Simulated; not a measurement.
# CrBr2 (C2/m): single point with LDA

Aim: the single point of CrBr2 with LDA.

All numbers are computed with an electronic-structure code; they aren't measurements. Logs are shortened: lines on timing, memory, paths and dates and some standing lists are left out, and cuts for length are marked.

### 1 Starting point

The structure is monoclinic, space group C2/m (No. 12). Conventional cell: a = 7.489 Å, b = 3.662 Å, c = 6.507 Å, α = 90.00°, β = 96.41°, γ = 90.00°. Br (site symmetry m) is surrounded by 2 Cr at 2.55 Å. Cr (site symmetry 2/m) is surrounded by 4 Br at 2.55 Å.

The cell is a database's computed one.

### 2 Single point, LDA, collinear spin, ferromagnetic start

input.yaml reads:

```yaml
crystal:
  lattice: { a: 4.1683699851, b: 4.1683699851, c: 6.506670749, alpha: 95.7595112697, beta: 95.7595112697, gamma: 52.1150896716 }
  atoms:
    - { symbol: Br, position: [0.354226, 0.354226, 0.766772] }
    - { symbol: Br, position: [0.645774, 0.645774, 0.233228] }
    - { symbol: Cr, position: [0.0, 0.0, 0.0], spin: 2.0 }
kpoints:
  mp_grid: { grid: [8, 8, 4] }
scf:
  occupations: { method: gaussian, width: 0.01 }
hamiltonian:
  xc: lda
  pseudopotentials: { kind: all_electron, datasets: crystal }
magnetization:
  spin_polarized: true
  initial_magnetization: 2.0
  spin_locking: { lock_magnetization: hard }
output:
  forces: true
  stress: true
  eigenvalues: true
  elf: true
  volumetric_format: npy
```

Potentials or basis: all-electron PAW datasets made for the crystal.

Run with:

```console
$ dft run input.yaml --threads 4 --pin off --max-ram 12288MiB --backend cpu --events-out ev --progress --plain --runs-dir out
```

What it wrote:

```text
Warning: RAYON_NUM_THREADS=4 ignored (pool sized by the plan → 4); use --threads N
hamiltonian.pseudopotentials.datasets: crystal makes datasets for this crystal and solves the spheres of its atoms anew in each pass: cutoff 420.0 eV, the density's 1680.0 eV; for an error of 0.50 meV an atom under PBE, 1.5 meV for the cell; an energy difference from a run of another recipe may be off by several times the error for the cell, under r2SCAN by more, where some 0.1 meV an atom stays at smaller errors; Cr in spheres of 1.360 Å, 14 of its electrons in bands; Br in spheres of 1.180 Å, 17 of its electrons in bands
Engine: dft, x86_64-unknown-linux-gnu
Pseudopotentials: kind: all_electron
Pseudopotential: Br, paw, valence charge 17, recommended cutoff 420 eV (normal), crystal/all_electron/lda/scalar/gaussian/Br, Koelling and Harmon's equation, gaussian nucleus
Pseudopotential: Cr, paw, valence charge 14, recommended cutoff 420 eV (normal), crystal/all_electron/lda/scalar/gaussian/Cr, Koelling and Harmon's equation, gaussian nucleus
Functional definition: SPW92
  exchange = slater_x
  correlation = pw_c
a search for the magnetic state begins, with frozen cores and fixed partial waves. It gives no result and prints no iterations
the search for the magnetic state of this step took 25 SCF iterations with frozen cores. It stayed in its first state, in which the spheres begin
Crystal: 3 atoms, lattice volume = 88.670 Å³
Basis set: ecut = 420 eV, 1723 PW (Γ)
Bands: 30, of which v1, the nominal top of the filled ones, is band 24 counted from 1 (23 counted from 0)
Symmetry: 4 space group operations
Space group: C2/m (ITA 12), of the structure as read, at distance tolerance 4.5e-5 Å
Magnetic group: BNS 12.58 (UNI 65), of the structure as read, at distance tolerance 4.5e-5 Å
k-points: 78 of 256
Non-local potential: Br, projectors of the file, l = 0: 2, l = 1: 1, l = 2: 3
Non-local potential: Cr, projectors of the file, l = 0: 2, l = 1: 2, l = 2: 2
PAW form: soft (Blöchl's): semilocal exchange-correlation on the pseudo side does not see the compensation charge
PAW one-centre angular grid: Br, 590 points (default); XC on its mesh's 1853 points in the sphere
PAW one-centre angular grid: Cr, 590 points (default); XC on its mesh's 1941 points in the sphere
Initial density: read from a saved state, or passed on in memory by an earlier SCF of this step, an earlier step, the calling program or the single point that the run made first
Starting moments: Σ|m| = 2 μB on 1 of 3 sites; this step starts from the density that it was given
Initial wavefunctions: pseudopotential atomic-orbital guess
Functional: x = slater, c = lda
iter 1 solved again at ethr=4.30e-5 eV; its pass at ethr=1.00e-1 eV (dr2=2.06e-2 eV) is discarded
SCF iter   1: F=—  HF=-170212.924920 eV  |F-HF|=—  |Δ(HF+E_count)|=         —  Δρ=2.76e-3 (↑2.76e-3 ↓2.63e-3)  dr2=7.16e-3  dr2_m=8.59e-5  M=2.000 μB ∫|m|=2.230 μB  β_m=0.30  ethr=4.30e-5  ⟨swp⟩=11.8  Hψ=34990  notcnv=1
preconditioner: auto → Resta (q_TF=auto, 2.463 Å⁻¹)  ε∞=4.8  [insulator: Δε(μ)=0.017 eV  Ē_g=9.081 eV  σ=0.010 eV  W_gap=0.62  n_scr=24 (ndim 8)  ℏωp=17.6 eV  f_vac=0.207  D(μ)=4.14/eV (n_scr^D=34)  ε∞_Penn≈4.8]
spin=Collinear: Resta preconditioning applied to the charge; magnetization (m = ρ↑ − ρ↓) channel mixes plain (no charge-response kernel on spin).
SCF iter   2: F=—  HF=-170212.906492 eV  |F-HF|=—  |Δ(HF+E_count)|=   1.84e-2  Δρ=2.58e-3 (↑2.58e-3 ↓2.06e-3)  dr2=1.14e-2  dr2_m=1.73e-4  M=2.000 μB ∫|m|=2.223 μB  β_m=0.53  ethr=1.49e-5  ⟨swp⟩=4.7  Hψ=12777  notcnv=0  defer=47
SCF iter   3: F=—  HF=-170212.899737 eV  |F-HF|=—  |Δ(HF+E_count)|=   6.76e-3  Δρ=2.53e-3 (↑2.53e-3 ↓1.78e-3)  dr2=2.32e-2  dr2_m=2.05e-4  M=2.000 μB ∫|m|=2.235 μB  β_m=0.48  ethr=1.49e-5  ⟨swp⟩=4.5  Hψ=13261  notcnv=0  defer=19
iter 4 solved again at ethr=2.37e-7 eV; its pass at ethr=1.49e-5 eV (dr2=1.14e-4 eV) is discarded
SCF iter   4: F=—  HF=-170212.895946 eV  |F-HF|=—  |Δ(HF+E_count)|=   3.79e-3  Δρ=3.04e-4 (↑2.36e-4 ↓3.04e-4)  dr2=1.10e-4  dr2_m=2.29e-5  M=2.000 μB ∫|m|=2.228 μB  β_m=0.48  ethr=2.37e-7  ⟨swp⟩=3.1  Hψ=34690  notcnv=0  defer=10
SCF iter   5: F=—  HF=-170212.895945 eV  |F-HF|=—  |Δ(HF+E_count)|=   1.03e-6  Δρ=1.95e-4 (↑1.74e-4 ↓1.95e-4)  dr2=4.30e-5  dr2_m=1.48e-5  M=2.000 μB ∫|m|=2.228 μB  β_m=0.74  ethr=2.28e-7  ⟨swp⟩=2.1  Hψ=8724  notcnv=0  defer=11
SCF iter   6: F=—  HF=-170212.895997 eV  |F-HF|=—  |Δ(HF+E_count)|=   5.23e-5  Δρ=1.29e-4 (↑8.59e-5 ↓1.29e-4)  dr2=1.21e-5  dr2_m=6.22e-6  M=2.000 μB ∫|m|=2.229 μB  β_m=0.86  ethr=8.96e-8  ⟨swp⟩=3.9  Hψ=11063  notcnv=0  defer=19
SCF iter   7: F=—  HF=-170212.896018 eV  |F-HF|=—  |Δ(HF+E_count)|=   2.07e-5  Δρ=1.49e-4 (↑1.49e-4 ↓6.83e-5)  dr2=9.69e-6  dr2_m=6.10e-6  M=2.000 μB ∫|m|=2.229 μB  β_m=0.93  ethr=2.51e-8  ⟨swp⟩=3.9  Hψ=9712  notcnv=0  defer=4
SCF iter   8: F=—  HF=-170212.896050 eV  |F-HF|=—  |Δ(HF+E_count)|=   3.15e-5  Δρ=1.06e-4 (↑5.67e-5 ↓1.06e-4)  dr2=5.30e-6  dr2_m=3.61e-6  M=2.000 μB ∫|m|=2.230 μB  β_m=0.96  ethr=2.02e-8  ⟨swp⟩=4.1  Hψ=9733  notcnv=0  defer=3
SCF iter   9: F=—  HF=-170212.896078 eV  |F-HF|=—  |Δ(HF+E_count)|=   2.83e-5  Δρ=8.08e-5 (↑8.08e-5 ↓4.80e-5)  dr2=1.57e-6  dr2_m=3.05e-6  M=2.000 μB ∫|m|=2.231 μB  β_m=0.98  ethr=1.10e-8  ⟨swp⟩=4.2  Hψ=13192  notcnv=0  defer=2
SCF iter  10: F=—  HF=-170212.896108 eV  |F-HF|=—  |Δ(HF+E_count)|=   2.99e-5  Δρ=5.51e-5 (↑5.51e-5 ↓3.18e-5)  dr2=9.00e-7  dr2_m=1.39e-6  M=2.000 μB ∫|m|=2.233 μB  β_m=0.98  ethr=3.28e-9  ⟨swp⟩=4.9  Hψ=13552  notcnv=0
SCF iter  11: F=—  HF=-170212.896126 eV  |F-HF|=—  |Δ(HF+E_count)|=   1.80e-5  Δρ=2.57e-5 (↑2.57e-5 ↓1.96e-5)  dr2=6.55e-7  dr2_m=2.45e-7  M=2.000 μB ∫|m|=2.235 μB  β_m=1.00  ethr=1.87e-9  ⟨swp⟩=5.0  Hψ=12960  notcnv=0
SCF iter  12: F=—  HF=-170212.896128 eV  |F-HF|=—  |Δ(HF+E_count)|=   1.85e-6  Δρ=2.08e-5 (↑2.08e-5 ↓9.52e-6)  dr2=6.55e-7  dr2_m=8.99e-8  M=2.000 μB ∫|m|=2.235 μB  β_m=1.00  ethr=1.36e-9  ⟨swp⟩=4.4  Hψ=11134  notcnv=0
SCF iter  13: F=—  HF=-170212.896128 eV  |F-HF|=—  |Δ(HF+E_count)|=   5.54e-7  Δρ=1.45e-5 (↑1.45e-5 ↓9.35e-6)  dr2=6.67e-7  dr2_m=2.44e-8  M=2.000 μB ∫|m|=2.236 μB  β_m=0.91  ethr=1.36e-9  ⟨swp⟩=4.5  Hψ=10985  notcnv=0
SCF iter  14: F=—  HF=-170212.896128 eV  |F-HF|=—  |Δ(HF+E_count)|=   1.23e-7  Δρ=5.44e-6 (↑5.44e-6 ↓4.27e-6)  dr2=4.88e-8  dr2_m=1.01e-8  M=2.000 μB ∫|m|=2.236 μB  β_m=0.96  ethr=1.36e-9  ⟨swp⟩=4.0  Hψ=9345  notcnv=0
SCF iter  15: F=-170212.896128 eV  HF=-170212.896128 eV  |F-HF|=2.39e-9  |Δ(HF+E_count)|=   3.91e-8  Δρ=2.75e-6 (↑2.75e-6 ↓2.16e-6)  dr2=3.79e-9  dr2_m=3.85e-9  M=2.000 μB ∫|m|=2.236 μB  ethr=1.02e-10  ⟨swp⟩=4.1  Hψ=10464  notcnv=0
SCF 1 converged in 15 iterations: F = -170212.896128 eV  dr2 = 3.79e-9
  Residual-converged pass: ⟨swp⟩=3.6  Hψ=10568  notcnv=0  max |occ|·‖R‖ = 6.4e-6 eV (tolerance 6.5e-6 eV)  dr2=3.90e-9  dr2_m=3.85e-9  dr2_onsite=5.19e-8  max |Δocc| = 5.4e-10
SCF converged after 15 iterations
Stability checked in part: among states of this total moment the steps that led to this state did not find it unstable. No probe was made; neither looks for a lower state of another moment (fixed_total_moment; see scf.lower_state_search)
Magnetization: 2.0000 μB (25.0000 up, 23.0000 down)
Absolute magnetization: 2.2357 μB (∫|ρ↑−ρ↓|)
Spin contamination: 0.4419 ħ² per cell (⟨S²⟩ above its minimum at these occupations)
Per-site moments (μB) at R_I (Å): [(-0.02692257199641158, 1.0498472339455867), (-0.02692257199641193, 1.0498472339455864), (1.844901215611203, 1.0498472339455864)]
Free energy (F): -170212.896128 eV
Harris-Foulkes:  -170212.896128 eV  (|F-HF|=2.39e-9)
Internal energy: -170212.895932 eV  (E = F + TS)
E sigma→0 (E₀):  -170212.896030 eV
Entropy (-TS):   -0.000196 eV (-0.065 meV/atom)
Past the cutoff: the bands carry plane waves up to 1.75 times it, of which those up to 1.5 times it add -0.000629 eV an atom, each by itself; the spheres take 0.000478 eV an atom off the energy for waves past 1.75 times it
By the cutoff:   a pressure is off by up to 0.007 GPa (1.2 times the spheres' own share and the shells' term, over an atom's volume, and 0.004 GPa: a bound that held against runs at twice the plane waves)
Past the cutoffs: a stress includes 0.0036 GPa for waves and charges beyond them, in addition to the slope of what the spheres take
In the spheres:  the bands' charges fall short by 1.9e-6 e at most (sound up to 1e-3)
Fermi energy:    6.389797 (↑ 5.880167, ↓ 6.895037) eV
--- Per-component energies (eV) ---
  E_band       = -1452.839300
  E_kinetic    = 454.908845
  E_local      = -6972.084611  (includes V_loc(G=0)·N_el)
  E_nonlocal   = -3185.808324
  E_hartree    = 3253.272530
  E_xc         = -228.465608
  E_vxc        = -297.168840  (∫ρ·V_xc dr)
  E_paw        = -177297.621603  (= ΣΔE_a)
  E_vpaw       = -16369.727961  (= ΣTr[D̂ρ^β])
  E_ewald      = -4647.592628
  E_smearing   = -0.000196  (= −TS)
  E_closure    = 18410.495467  (closes the sum)
  Σ components = -170212.896128   (vs F -170212.896128, Δ=0.00e0)
  The terms above E_closure are by the made datasets' own strengths, without shells solved beside the bands.
--- Forces (eV/Å), atoms counted from 1 ---
  atom   1  Br     0.02575075     0.01259151     0.92388675
  atom   2  Br    -0.02575075    -0.01259151    -0.92388675
  atom   3  Cr     0.00000000     0.00000000     0.00000000
  max |Σ_I F_I| component: 3.47e-18 eV/Å
--- Stress (GPa, compression-positive) ---
       -7.321285       0.665723      -0.158237
        0.665723      -8.357225      -0.077374
       -0.158237      -0.077374      -6.006452
  P = ⅓ Tr σ = -7.2283 GPa (-72.283 kbar)
--- Band table (eV; the first three rows and the last of 156) ---
  k-point 0 ↑: bands = ["-65.5626", "-55.7351", "-55.7350", "-55.7328", "-55.7327", "-55.7187", "-55.7186", "-55.7090", "-55.7090", "-55.7078", "-55.7077", "-37.6214", "-37.1172", "-37.0757", "-10.0777", "-9.5068", "0.3976", "2.1407", "2.2292", "3.4518", "3.4869", "3.5268", "5.0674", "5.1195", "5.7473", "5.9545", "7.0794"]
  k-point 1 ↑: bands = ["-65.5626", "-55.7351", "-55.7350", "-55.7328", "-55.7327", "-55.7187", "-55.7186", "-55.7090", "-55.7090", "-55.7078", "-55.7077", "-37.6214", "-37.1172", "-37.0757", "-10.0386", "-9.5554", "0.6247", "2.1555", "2.2442", "3.0282", "3.4195", "3.4549", "5.1038", "5.1188", "5.7526", "5.9942", "7.1200"]
  k-point 2 ↑: bands = ["-65.5626", "-55.7351", "-55.7350", "-55.7328", "-55.7327", "-55.7187", "-55.7186", "-55.7090", "-55.7090", "-55.7078", "-55.7077", "-37.6214", "-37.1172", "-37.0757", "-9.9898", "-9.6135", "0.9457", "2.1710", "2.2663", "2.4828", "3.3871", "3.4226", "5.1181", "5.1234", "5.7528", "6.0292", "7.1606"]
  k-point 77 ↓: bands = ["-63.6703", "-55.7438", "-55.7437", "-55.7422", "-55.7421", "-55.7239", "-55.7239", "-55.7134", "-55.7134", "-55.7112", "-55.7112", "-35.7196", "-35.2886", "-35.2777", "-9.7505", "-9.5194", "0.4924", "1.1108", "2.4362", "2.5629", "3.1311", "3.1635", "6.3291", "7.3665", "7.4257", "7.6021", "7.9691"]
```

It took 5.8 min on 4 threads of AMD EPYC (Zen 3), shared host; peak memory 1.7 GiB.

What came out:

```
Free energy     : -170212.8961 eV
Pressure        : -7.2 GPa
Largest force   : 0.924 eV/Å
Absolute moment : 2.24 μB per cell
Site moments    : Br -0.03; Cr +1.84 μB
```

Forces in eV/Å, atoms in the order of the input:
```
Br   0.026  0.013  0.924
Br  -0.026 -0.013 -0.924
Cr   0.000  0.000  0.000
```

Caveat: the total moment is fixed, so each spin has its own Fermi level.
